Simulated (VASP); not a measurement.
# GeSe (Fm-3m) in VASP: further runs, part 2 of 3

VASP 6.6.1. The steps go on from the part before.

**3. Dielectric tensor, PBE**

INCAR

```
PREC     = Accurate       # precision mode
ENCUT    = 400            # plane-wave cutoff, eV
EDIFF    = 1E-8           # SCF threshold, eV
ISMEAR   = 0              # smearing method
SIGMA    = 0.01           # smearing width, eV
LREAL    = F              # projectors in reciprocal space
LASPH    = T              # aspherical terms in the spheres
NELM     = 100            # most SCF steps
ALGO     = Normal         # electronic algorithm
ISIF     = 2              # what is computed and relaxed
LWAVE    = F              # write WAVECAR
LCHARG   = F              # write CHGCAR
GGA      = PE             # functional
LEPSILON = T              # dielectric tensor by DFPT
```

KPOINTS

```
Automatic mesh
0
Gamma
  12 12 12
```

POSCAR

```
GeSe
1.0
    0.0000000000      2.8084536552      2.8084536552
    2.8084536552      0.0000000000      2.8084536552
    2.8084536552      2.8084536552      0.0000000000
Se Ge
1 1
Direct
    0.5000000000      0.5000000000      0.5000000000
    0.0000000000      0.0000000000      0.0000000000
```

Potentials or basis: VASP PAW PBE potentials, release 64 (Se, Ge_d).

Launch:

```
$ cat potpaw_PBE.64/Se/POTCAR potpaw_PBE.64/Ge_d/POTCAR > POTCAR
$ mpirun -np 1 vasp_std > vasp.out
```

OUTCAR:

```text
PREC = Accurate
   ENCUT = 400
   EDIFF = 1E-8
   ISMEAR = 0
   LREAL = F
   LASPH = T
   NELM = 100
   ISIF = 2
   GGA = PE
   LEPSILON = T

 Found     72 irreducible k-points:

 Following reciprocal coordinates:
            Coordinates               Weight
  0.000000  0.000000  0.000000      1.000000
  0.083333  0.000000  0.000000      8.000000
  0.166667  0.000000  0.000000      8.000000
  0.250000  0.000000  0.000000      8.000000
  0.333333  0.000000  0.000000      8.000000
  0.416667  0.000000  0.000000      8.000000
   k-points           NKPTS =     72   k-points in BZ     NKDIM =     72   number of bands    NBANDS=     14
   number of dos      NEDOS =    301   number of ions     NIONS =      2
   total plane-waves  NPLWV =  21952
   dimension x,y,z NGX =    28 NGY =   28 NGZ =   28
   dimension x,y,z NGXF=    56 NGYF=   56 NGZF=   56
   ions per type =               1   1
   NGX,Y,Z   is equivalent  to a cutoff of  11.72, 11.72, 11.72 a.u.
   NGXF,Y,Z  is equivalent  to a cutoff of  23.44, 23.44, 23.44 a.u.
 SYSTEM =  unknown system
   PREC   = accura    normal or accurate (medium, high low for compatibility)
   ISTART =      0    job   : 0-new  1-cont  2-samecut
   ICHARG =      2    charge: 1-file 2-atom 10-const
   ISPIN  =      1    spin polarized calculation?
   LNONCOLLINEAR =      F non collinear calculations
   LSORBIT =      F    spin-orbit coupling
   LASPH  =      T    aspherical Exc in radial PAW
   ENCUT  =  400.0 eV  29.40 Ry    5.42 a.u.   6.48  6.48  6.48*2*pi/ulx,y,z
   NELM   =    100;   NELMIN=  2; NELMDL= -5     # of ELM steps
   EDIFF  = 0.1E-07   stopping-criterion for ELM
   LREAL  =      F    real-space projection
   EDIFFG = 0.1E-06   stopping-criterion for IOM
   NSW    =      0    number of steps for IOM
   IBRION =     -1    ionic relax: 0-MD 1-quasi-New 2-CG
   NFREE  =      0    steps in history (QN), initial steepest desc. (CG)
   ISIF   =      2    stress and relaxation
   ISYM   =      2    0-nonsym 1-usesym 2-fastsym
   POTIM  = 0.5000    time-step for ionic-motion
   TEBEG  =    0.0;   TEEND  =   0.0 temperature during run
   PSTRESS=    0.0 pullay stress
   NELECT =      20.0000    total number of electrons
   NUPDOWN=      -1.0000    fix difference up-down
   EMIN   =  10.00;   EMAX   =-10.00  energy-range for DOS
   EFERMI =   0.00;   METHOD = LEGACY
   ISMEAR =     0;   SIGMA  =   0.01  broadening in eV -4-tet -1-fermi 0-gaus
   EFERMI_NEDOS =   21; number of points for ismear=-14 and -15
   IALGO  =     38    algorithm
   IMIX   =      4    mixing-type and parameters
     AMIX     =   0.40;   BMIX     =  1.00
     AMIX_MAG =   1.60;   BMIX_MAG =  1.00
  volume/ion in A,a.u.               =      22.15       149.49
  Fermi-wavevector in a.u.,A,eV,Ry     =   1.255859  2.373230 21.458864  1.577182
  Thomas-Fermi vector in A             =   2.389595
   LORBIT       =      0    0 simple, 1 ext, 2 COOP (PROOUT), +10 PAW based schemes
   GGA     = PE    functional components
   LHFCALC =     F    Hartree Fock is set to
   AEXX    =    0.0000 exact exchange contribution
   IVDW    =     0    specifies the selected vdW correction
   LEPSILON=     T    determine dielectric tensor
   LRPA    =     F    only Hartree local field effects (RPA)
 non-spin polarized calculation
 Gauss-broadening in eV      SIGMA  =   0.01
  energy-cutoff  :      400.00
  volume of cell :       44.30
 maximum number of plane-waves:       821
[... 119 lines left out ...]
  Direction    XX          YY          ZZ          XY          YZ          ZX
  --------------------------------------------------------------------------------------
  -------------------------------------------------------------------------------------
  Total        0.3670656      0.3670656      0.3670656      0.0000000     -0.0000000      0.0000000
  in kB       13.2746308     13.2746308     13.2746308      0.0000000     -0.0000000      0.0000000
  external PRESSURE =      13.2746308 kB  Pullay stress =       0.0000000 kB

 VOLUME and BASIS-vectors are now :
 -----------------------------------------------------------------------------
  energy-cutoff  :      400.00
  volume of cell :       44.30
      direct lattice vectors                 reciprocal lattice vectors
     0.000000000  2.808453655  2.808453655    -0.178033915  0.178033915  0.178033915
     2.808453655  0.000000000  2.808453655     0.178033915 -0.178033915  0.178033915
     2.808453655  2.808453655  0.000000000     0.178033915  0.178033915 -0.178033915

 POSITION                                       TOTAL-FORCE (eV/Angst)
 -----------------------------------------------------------------------------------
      2.80845      2.80845      2.80845         0.000000      0.000000     -0.000000
      0.00000      0.00000      0.00000         0.000000      0.000000      0.000000
 -----------------------------------------------------------------------------------
    total drift:                               -0.000000      0.000000      0.000000

  FREE ENERGIE OF THE ION-ELECTRON SYSTEM (eV)
  ---------------------------------------------------
  free  energy   TOTEN  =        -8.4412897892 eV

  energy  without entropy=       -8.4412897892  energy(sigma->0) =       -8.44128979

 HEAD OF MICROSCOPIC STATIC DIELECTRIC TENSOR (INDEPENDENT PARTICLE, excluding Hartree and local field effects)
 ------------------------------------------------------
          89.612756     0.000000    -0.000000
           0.000000    89.612756    -0.000000
           0.000000     0.000000    89.612756
 ------------------------------------------------------

 Free energy of the ion-electron system (eV)
  ---------------------------------------------------
  ---------------------------------------------------
  free energy    TOTEN  =       -10.95979028 eV

  energy without entropy =      -10.95979028

------------------------ aborting loop because EDIFF is reached ----------------------------------------

--------------------------------------- Ionic step        2  -------------------------------------------

------------------------ aborting loop because EDIFF is reached ----------------------------------------

--------------------------------------- Ionic step        3  -------------------------------------------

 Free energy of the ion-electron system (eV)
  ---------------------------------------------------
  ---------------------------------------------------
  free energy    TOTEN  =       -10.95943208 eV

  energy without entropy =      -10.95943208

------------------------ aborting loop because EDIFF is reached ----------------------------------------

 PIEZOELECTRIC TENSOR FIELD DIRECTION 3  (e Angst)
 -----------------------------------------------------------------------------
     0.02398  0.00000 -0.00000           (  0.00000  0.00000 -0.00000)
     0.00000  0.02398 -0.00000           (  0.00000  0.00000  0.00000)
    -0.00000  0.00000 -0.03173           ( -0.00000  0.00000 -0.00001)

 PIEZOELECTRIC TENSOR FIELD DIRECTION 3  (C/m^2)
 -----------------------------------------------------------------------------
     0.00867  0.00000 -0.00000
     0.00000  0.00867 -0.00000
    -0.00000  0.00000 -0.01148

 MACROSCOPIC STATIC DIELECTRIC TENSOR (including local field effects in DFT)
 ------------------------------------------------------
          88.415479    -0.000000    -0.000000
           0.000000    88.415479    -0.000000
           0.000000    -0.000000    88.415479
 ------------------------------------------------------

 PIEZOELECTRIC TENSOR (including local field effects)  for field in x, y, z        (e  Angst)
          XX          YY          ZZ          XY          YZ          ZX
  --------------------------------------------------------------------------------
  x     0.00000     0.00000     0.00000     0.00000     0.00000     0.00000
  y     0.00000     0.00000     0.00000     0.00000     0.00000     0.00000
  z     0.00000     0.00000     0.00000     0.00000     0.00000     0.00000

 PIEZOELECTRIC TENSOR (including local field effects)  for field in x, y, z        (C/m^2)
          XX          YY          ZZ          XY          YZ          ZX
  --------------------------------------------------------------------------------
  x     0.00000     0.00000     0.00000     0.00000     0.00000     0.00000
  y     0.00000     0.00000     0.00000     0.00000     0.00000     0.00000
  z     0.00000     0.00000     0.00000     0.00000     0.00000     0.00000

 BORN EFFECTIVE CHARGES (including local field effects) (in |e|, cummulative output)
 ---------------------------------------------------------------------------------
 ion    1
    1    -8.30924     0.00000     0.00000
    2     0.00000    -8.30924     0.00000
    3     0.00000     0.00000    -8.30924
 ion    2
    1     8.30924     0.00000     0.00000
    2     0.00000     8.30924     0.00000
    3     0.00000     0.00000     8.30924
```

Wall time 4.7 min (1 thread of Intel Xeon Platinum 8559C (Emerald Rapids), shared host); peak memory 0.32 GiB.

These settings aren't checked as converged: the numbers below hold their error.

What came out:

```
Band gap on the k mesh                  : 0.14 eV, direct
Electronic dielectric tensor (diagonal) : 88.42
Born charges (mean of the diagonal)     : Se -8.31; Ge +8.31 e
```

Caveat: the gap is small at this level, which inflates the dielectric constant.

**4. Dielectric tensor, PBE**

Edit INCAR of step 3 so:

```diff
@@ -1,3 +1,3 @@
 PREC     = Accurate       # precision mode
-ENCUT    = 400            # plane-wave cutoff, eV
+ENCUT    = 460            # plane-wave cutoff, eV
 EDIFF    = 1E-8           # SCF threshold, eV
```

KPOINTS is that of step 3.

POSCAR is that of step 3.

Potentials or basis: VASP PAW PBE potentials, release 64 (Se, Ge_d).

Launch:

```
$ cat potpaw_PBE.64/Se/POTCAR potpaw_PBE.64/Ge_d/POTCAR > POTCAR
$ mpirun -np 1 vasp_std > vasp.out
```

OUTCAR:

```text
PREC = Accurate
   ENCUT = 460
   EDIFF = 1E-8
   ISMEAR = 0
   LREAL = F
   LASPH = T
   NELM = 100
   ISIF = 2
   GGA = PE
   LEPSILON = T

 Found     72 irreducible k-points:

 Following reciprocal coordinates:
            Coordinates               Weight
  0.000000  0.000000  0.000000      1.000000
  0.083333  0.000000  0.000000      8.000000
  0.166667  0.000000  0.000000      8.000000
  0.250000  0.000000  0.000000      8.000000
  0.333333  0.000000  0.000000      8.000000
  0.416667  0.000000  0.000000      8.000000
   k-points           NKPTS =     72   k-points in BZ     NKDIM =     72   number of bands    NBANDS=     14
   number of dos      NEDOS =    301   number of ions     NIONS =      2
   total plane-waves  NPLWV =  21952
   dimension x,y,z NGX =    28 NGY =   28 NGZ =   28
   dimension x,y,z NGXF=    56 NGYF=   56 NGZF=   56
   ions per type =               1   1
   NGX,Y,Z   is equivalent  to a cutoff of  11.72, 11.72, 11.72 a.u.
   NGXF,Y,Z  is equivalent  to a cutoff of  23.44, 23.44, 23.44 a.u.
 SYSTEM =  unknown system
   PREC   = accura    normal or accurate (medium, high low for compatibility)
   ISTART =      0    job   : 0-new  1-cont  2-samecut
   ICHARG =      2    charge: 1-file 2-atom 10-const
   ISPIN  =      1    spin polarized calculation?
   LNONCOLLINEAR =      F non collinear calculations
   LSORBIT =      F    spin-orbit coupling
   LASPH  =      T    aspherical Exc in radial PAW
   ENCUT  =  460.0 eV  33.81 Ry    5.81 a.u.   6.95  6.95  6.95*2*pi/ulx,y,z
   NELM   =    100;   NELMIN=  2; NELMDL= -5     # of ELM steps
   EDIFF  = 0.1E-07   stopping-criterion for ELM
   LREAL  =      F    real-space projection
   EDIFFG = 0.1E-06   stopping-criterion for IOM
   NSW    =      0    number of steps for IOM
   IBRION =     -1    ionic relax: 0-MD 1-quasi-New 2-CG
   NFREE  =      0    steps in history (QN), initial steepest desc. (CG)
   ISIF   =      2    stress and relaxation
   ISYM   =      2    0-nonsym 1-usesym 2-fastsym
   POTIM  = 0.5000    time-step for ionic-motion
   TEBEG  =    0.0;   TEEND  =   0.0 temperature during run
   PSTRESS=    0.0 pullay stress
   NELECT =      20.0000    total number of electrons
   NUPDOWN=      -1.0000    fix difference up-down
   EMIN   =  10.00;   EMAX   =-10.00  energy-range for DOS
   EFERMI =   0.00;   METHOD = LEGACY
   ISMEAR =     0;   SIGMA  =   0.01  broadening in eV -4-tet -1-fermi 0-gaus
   EFERMI_NEDOS =   21; number of points for ismear=-14 and -15
   IALGO  =     38    algorithm
   IMIX   =      4    mixing-type and parameters
     AMIX     =   0.40;   BMIX     =  1.00
     AMIX_MAG =   1.60;   BMIX_MAG =  1.00
  volume/ion in A,a.u.               =      22.15       149.49
  Fermi-wavevector in a.u.,A,eV,Ry     =   1.255859  2.373230 21.458864  1.577182
  Thomas-Fermi vector in A             =   2.389595
   LORBIT       =      0    0 simple, 1 ext, 2 COOP (PROOUT), +10 PAW based schemes
   GGA     = PE    functional components
   LHFCALC =     F    Hartree Fock is set to
   AEXX    =    0.0000 exact exchange contribution
   IVDW    =     0    specifies the selected vdW correction
   LEPSILON=     T    determine dielectric tensor
   LRPA    =     F    only Hartree local field effects (RPA)
 non-spin polarized calculation
 Gauss-broadening in eV      SIGMA  =   0.01
  energy-cutoff  :      460.00
  volume of cell :       44.30
 maximum number of plane-waves:      1018
[... 118 lines left out ...]
  Direction    XX          YY          ZZ          XY          YZ          ZX
  --------------------------------------------------------------------------------------
  -------------------------------------------------------------------------------------
  Total        0.3859653      0.3859653      0.3859653      0.0000000     -0.0000000     -0.0000000
  in kB       13.9581261     13.9581261     13.9581261      0.0000000     -0.0000000     -0.0000000
  external PRESSURE =      13.9581261 kB  Pullay stress =       0.0000000 kB

 VOLUME and BASIS-vectors are now :
 -----------------------------------------------------------------------------
  energy-cutoff  :      460.00
  volume of cell :       44.30
      direct lattice vectors                 reciprocal lattice vectors
     0.000000000  2.808453655  2.808453655    -0.178033915  0.178033915  0.178033915
     2.808453655  0.000000000  2.808453655     0.178033915 -0.178033915  0.178033915
     2.808453655  2.808453655  0.000000000     0.178033915  0.178033915 -0.178033915

 POSITION                                       TOTAL-FORCE (eV/Angst)
 -----------------------------------------------------------------------------------
      2.80845      2.80845      2.80845         0.000000      0.000000      0.000000
      0.00000      0.00000      0.00000         0.000000      0.000000     -0.000000
 -----------------------------------------------------------------------------------
    total drift:                               -0.000000      0.000000      0.000000

  FREE ENERGIE OF THE ION-ELECTRON SYSTEM (eV)
  ---------------------------------------------------
  free  energy   TOTEN  =        -8.4416380995 eV

  energy  without entropy=       -8.4416380995  energy(sigma->0) =       -8.44163810

 HEAD OF MICROSCOPIC STATIC DIELECTRIC TENSOR (INDEPENDENT PARTICLE, excluding Hartree and local field effects)
 ------------------------------------------------------
          89.613344     0.000000     0.000000
          -0.000000    89.613344    -0.000000
           0.000000    -0.000000    89.613344
 ------------------------------------------------------

 Free energy of the ion-electron system (eV)
  ---------------------------------------------------
  ---------------------------------------------------
  free energy    TOTEN  =       -10.95988381 eV

  energy without entropy =      -10.95988381

------------------------ aborting loop because EDIFF is reached ----------------------------------------

--------------------------------------- Ionic step        2  -------------------------------------------

------------------------ aborting loop because EDIFF is reached ----------------------------------------

--------------------------------------- Ionic step        3  -------------------------------------------

 Free energy of the ion-electron system (eV)
  ---------------------------------------------------
  ---------------------------------------------------
  free energy    TOTEN  =       -10.95950273 eV

  energy without entropy =      -10.95950273

------------------------ aborting loop because EDIFF is reached ----------------------------------------

 PIEZOELECTRIC TENSOR FIELD DIRECTION 3  (e Angst)
 -----------------------------------------------------------------------------
     0.02398  0.00000  0.00000           (  0.00000  0.00000  0.00000)
     0.00000  0.02398 -0.00000           (  0.00000  0.00000  0.00000)
     0.00000 -0.00000 -0.03172           (  0.00000  0.00000 -0.00001)

 PIEZOELECTRIC TENSOR FIELD DIRECTION 3  (C/m^2)
 -----------------------------------------------------------------------------
     0.00867  0.00000  0.00000
     0.00000  0.00867 -0.00000
     0.00000 -0.00000 -0.01147

 MACROSCOPIC STATIC DIELECTRIC TENSOR (including local field effects in DFT)
 ------------------------------------------------------
          88.416342    -0.000000     0.000000
          -0.000000    88.416342     0.000000
          -0.000000    -0.000000    88.416342
 ------------------------------------------------------

 PIEZOELECTRIC TENSOR (including local field effects)  for field in x, y, z        (e  Angst)
          XX          YY          ZZ          XY          YZ          ZX
  --------------------------------------------------------------------------------
  x     0.00000     0.00000     0.00000     0.00000     0.00000     0.00000
  y     0.00000     0.00000     0.00000     0.00000     0.00000     0.00000
  z     0.00000     0.00000     0.00000     0.00000     0.00000     0.00000

 PIEZOELECTRIC TENSOR (including local field effects)  for field in x, y, z        (C/m^2)
          XX          YY          ZZ          XY          YZ          ZX
  --------------------------------------------------------------------------------
  x     0.00000     0.00000     0.00000     0.00000     0.00000     0.00000
  y     0.00000     0.00000     0.00000     0.00000     0.00000     0.00000
  z     0.00000     0.00000     0.00000     0.00000     0.00000     0.00000

 BORN EFFECTIVE CHARGES (including local field effects) (in |e|, cummulative output)
 ---------------------------------------------------------------------------------
 ion    1
    1    -8.30827     0.00000     0.00000
    2     0.00000    -8.30827     0.00000
    3     0.00000     0.00000    -8.30827
 ion    2
    1     8.30827     0.00000     0.00000
    2     0.00000     8.30827     0.00000
    3     0.00000     0.00000     8.30827
```

Wall time 4.4 min (1 thread of Intel Xeon Platinum 8559C (Emerald Rapids), shared host); peak memory 0.36 GiB.

These settings aren't checked as converged: the numbers below hold their error.

Results:

```
Band gap on the k mesh                  : 0.14 eV, direct
Electronic dielectric tensor (diagonal) : 88.42
Born charges (mean of the diagonal)     : Se -8.31; Ge +8.31 e
```

Caveat: the gap is small at this level, which inflates the dielectric constant.

[end of part 2 of 3]
